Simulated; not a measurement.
Geometry optimisation: input, command and trajectory.

```yaml
crystal:
  lattice:
    - [5.5899991309, 0.0, 0.0]
    - [-2.7949995654, 4.8410812545, 0.0]
    - [0.0, 0.0, 4.82]
  atoms:
    - { symbol: Ba, position: [0.3333333333, 0.6666666667, 0.25] }
    - { symbol: Ba, position: [0.6666666667, 0.3333333333, 0.75] }
    - { symbol: Co, position: [0.0, 0.0, 0.0], spin: 0.85 }
    - { symbol: Co, position: [0.0, 0.0, 0.5], spin: 0.85 }
    - { symbol: O, position: [0.83333, 0.66666, 0.25] }
    - { symbol: O, position: [0.16667, 0.83333, 0.75] }
    - { symbol: O, position: [0.33334, 0.16667, 0.25] }
    - { symbol: O, position: [0.16667, 0.33334, 0.75] }
    - { symbol: O, position: [0.83333, 0.16667, 0.25] }
    - { symbol: O, position: [0.66666, 0.83333, 0.75] }
basis:
  ecutwfc: 420
kpoints:
  mp_grid: { grid: [6, 6, 4] }
hamiltonian:
  xc: pbe
scf:
  occupations: { method: gaussian, width: 0.1 }
  lower_state_search: "off"
output:
  forces: true
  stress: true
  eigenvalues: true
  populations: true
magnetization:
  spin_polarized: true
relax:
  adjacent_minimum: "off"
  f_tol: 0.04
  max_steps: 70
  cell: { stress_tol: 0.4 }
```

```bash
dft run input.yaml --threads 1 --pin off --max-ram 2560MiB --backend cpu --events-out ev --progress --plain --runs-dir out
```

Level of theory: DFT PBE, scalar-relativistic, plane waves, PAW.

Of 8 frames 8 are shown, positions in Å and forces in eV/Å; the SCF threshold varies from step to step. Steps run on the plane waves of an earlier cell, with a Pulay correction in the pressure. The basis is chosen afresh for the last frame, the zero of the energies, and at times for earlier ones too; energy and pressure can step there, also at an unchanged geometry. Where two frames share a geometry here, they differ by under 2 meV/atom and 0.3 GPa.

```xyz
10
Lattice="5.5900 0.0000 0.0000 -2.7950 4.8411 0.0000 0.0000 0.0000 4.8200" Properties=species:S:1:pos:R:3:forces:R:3 pbc="T T T" step=1 free_energy_over_end_meV_per_atom=162.57 pressure_GPa=-7.44
Ba    0.0000    3.2274    1.2050    0.0000    0.0000    0.0000
Ba    2.7950    1.6137    3.6150    0.0000    0.0000    0.0000
Co    0.0000    0.0000    0.0000    0.0000    0.0000    0.0000
Co    0.0000    0.0000    2.4100    0.0000    0.0000    0.0000
O     2.7950    3.2274    1.2050    0.0000    2.8653    0.0000
O    -1.3975    4.0342    3.6150   -2.4814    1.4327    0.0000
O     1.3975    0.8069    1.2050   -2.4814   -1.4327    0.0000
O     0.0000    1.6137    3.6150    0.0000   -2.8653    0.0000
O     4.1925    0.8069    1.2050    2.4814   -1.4327    0.0000
O     1.3975    4.0342    3.6150    2.4814    1.4327    0.0000
10
Lattice="5.8633 0.0000 0.0000 -2.9316 5.0778 0.0000 0.0000 0.0000 4.8878" Properties=species:S:1:pos:R:3:forces:R:3 pbc="T T T" step=2 free_energy_over_end_meV_per_atom=47.97 pressure_GPa=-10.58
Ba    0.0000    3.3852    1.2220    0.0000    0.0000    0.0000
Ba    2.9316    1.6926    3.6659    0.0000    0.0000    0.0000
Co    0.0000    0.0000    0.0000    0.0000    0.0000    0.0000
Co    0.0000    0.0000    2.4439    0.0000    0.0000    0.0000
O     2.9316    3.5698    1.2220    0.0000    0.9428    0.0000
O    -1.6257    4.3238    3.6659   -0.8165    0.4714    0.0000
O     1.3059    0.7540    1.2220   -0.8165   -0.4714    0.0000
O     0.0000    1.5079    3.6659    0.0000   -0.9428    0.0000
O     4.5574    0.7540    1.2220    0.8165   -0.4714    0.0000
O     1.6257    4.3238    3.6659    0.8165    0.4714    0.0000
10
Lattice="5.7096 0.0000 0.0000 -2.8548 4.9446 0.0000 0.0000 0.0000 4.8350" Properties=species:S:1:pos:R:3:forces:R:3 pbc="T T T" step=3 free_energy_over_end_meV_per_atom=5.43 pressure_GPa=-1.45
Ba    0.0000    3.2964    1.2087    0.0000    0.0000    0.0000
Ba    2.8548    1.6482    3.6262    0.0000    0.0000    0.0000
Co    0.0000    0.0000    0.0000    0.0000    0.0000    0.0000
Co    0.0000    0.0000    2.4175    0.0000    0.0000    0.0000
O     2.8548    3.4959    1.2087    0.0000   -0.1794    0.0000
O    -1.6001    4.2203    3.6262    0.1554   -0.0897    0.0000
O     1.2546    0.7244    1.2087    0.1554    0.0897    0.0000
O     0.0000    1.4487    3.6262    0.0000    0.1794    0.0000
O     4.4549    0.7244    1.2087   -0.1554    0.0897    0.0000
O     1.6001    4.2203    3.6262   -0.1554   -0.0897    0.0000
10
Lattice="5.6692 0.0000 0.0000 -2.8346 4.9097 0.0000 0.0000 0.0000 4.7950" Properties=species:S:1:pos:R:3:forces:R:3 pbc="T T T" step=4 free_energy_over_end_meV_per_atom=1.93 pressure_GPa=-0.03
Ba    0.0000    3.2731    1.1988    0.0000    0.0000    0.0000
Ba    2.8346    1.6366    3.5963    0.0000    0.0000    0.0000
Co    0.0000    0.0000    0.0000    0.0000    0.0000    0.0000
Co    0.0000    0.0000    2.3975    0.0000    0.0000    0.0000
O     2.8346    3.4506    1.1988    0.0000    0.0358    0.0000
O    -1.5710    4.1802    3.5963   -0.0310    0.0179    0.0000
O     1.2636    0.7295    1.1988   -0.0310   -0.0179    0.0000
O     0.0000    1.4591    3.5963    0.0000   -0.0358    0.0000
O     4.4056    0.7295    1.1988    0.0310   -0.0179    0.0000
O     1.5710    4.1802    3.5963    0.0310    0.0179    0.0000
10
Lattice="5.6837 0.0000 0.0000 -2.8418 4.9222 0.0000 0.0000 0.0000 4.7793" Properties=species:S:1:pos:R:3:forces:R:3 pbc="T T T" step=5 free_energy_over_end_meV_per_atom=1.73 pressure_GPa=0.02
Ba    0.0000    3.2815    1.1948    0.0000    0.0000    0.0000
Ba    2.8418    1.6407    3.5845    0.0000    0.0000    0.0000
Co    0.0000    0.0000    0.0000    0.0000    0.0000    0.0000
Co    0.0000    0.0000    2.3897    0.0000    0.0000    0.0000
O     2.8418    3.4624    1.1948    0.0000    0.0001    0.0000
O    -1.5776    4.1923    3.5845   -0.0001    0.0001    0.0000
O     1.2642    0.7299    1.1948   -0.0001   -0.0001    0.0000
O     0.0000    1.4598    3.5845    0.0000   -0.0001    0.0000
O     4.4194    0.7299    1.1948    0.0001   -0.0001    0.0000
O     1.5776    4.1923    3.5845    0.0001    0.0001    0.0000
10
Lattice="5.6837 0.0000 0.0000 -2.8418 4.9222 0.0000 0.0000 0.0000 4.7793" Properties=species:S:1:pos:R:3:forces:R:3 pbc="T T T" step=6 free_energy_over_end_meV_per_atom=0.08 pressure_GPa=0.28
Ba    0.0000    3.2815    1.1948    0.0000    0.0000    0.0000
Ba    2.8418    1.6407    3.5845    0.0000    0.0000    0.0000
Co    0.0000    0.0000    0.0000    0.0000    0.0000    0.0000
Co    0.0000    0.0000    2.3897    0.0000    0.0000    0.0000
O     2.8418    3.4624    1.1948    0.0000    0.0002    0.0000
O    -1.5776    4.1923    3.5845   -0.0002    0.0001    0.0000
O     1.2642    0.7299    1.1948   -0.0002   -0.0001    0.0000
O     0.0000    1.4598    3.5845    0.0000   -0.0002    0.0000
O     4.4194    0.7299    1.1948    0.0002   -0.0001    0.0000
O     1.5776    4.1923    3.5845    0.0002    0.0001    0.0000
10
Lattice="5.6945 0.0000 0.0000 -2.8472 4.9316 0.0000 0.0000 0.0000 4.7765" Properties=species:S:1:pos:R:3:forces:R:3 pbc="T T T" step=7 free_energy_over_end_meV_per_atom=0.17 pressure_GPa=0.03
Ba    0.0000    3.2877    1.1941    0.0000    0.0000    0.0000
Ba    2.8472    1.6439    3.5823    0.0000    0.0000    0.0000
Co    0.0000    0.0000    0.0000    0.0000    0.0000    0.0000
Co    0.0000    0.0000    2.3882    0.0000    0.0000    0.0000
O     2.8472    3.4709    1.1941    0.0000   -0.0006    0.0000
O    -1.5822    4.2012    3.5823    0.0005   -0.0003    0.0000
O     1.2650    0.7303    1.1941    0.0005    0.0003    0.0000
O     0.0000    1.4607    3.5823    0.0000    0.0006    0.0000
O     4.4295    0.7303    1.1941   -0.0005    0.0003    0.0000
O     1.5822    4.2012    3.5823   -0.0005   -0.0003    0.0000
10
Lattice="5.6945 0.0000 0.0000 -2.8472 4.9316 0.0000 0.0000 0.0000 4.7765" Properties=species:S:1:pos:R:3:forces:R:3 pbc="T T T" step=8 free_energy_over_end_meV_per_atom=0.00 pressure_GPa=0.03
Ba    0.0000    3.2877    1.1941    0.0000    0.0000    0.0000
Ba    2.8472    1.6439    3.5823    0.0000    0.0000    0.0000
Co    0.0000    0.0000    0.0000    0.0000    0.0000    0.0000
Co    0.0000    0.0000    2.3882    0.0000    0.0000    0.0000
O     2.8472    3.4709    1.1941    0.0000   -0.0004    0.0000
O    -1.5822    4.2012    3.5823    0.0003   -0.0002    0.0000
O     1.2650    0.7303    1.1941    0.0003    0.0002    0.0000
O     0.0000    1.4607    3.5823    0.0000    0.0004    0.0000
O     4.4295    0.7303    1.1941   -0.0003    0.0002    0.0000
O     1.5822    4.2012    3.5823   -0.0003   -0.0002    0.0000
```

It took 4.2 min on 1 thread of Arm Neoverse V1, with other jobs on the host, peak memory 0.58 GiB.

The k mesh is coarse. Spin-orbit coupling is left out, which matters for the bands of heavy elements. Moments started parallel, and an antiferromagnetic order may lie lower.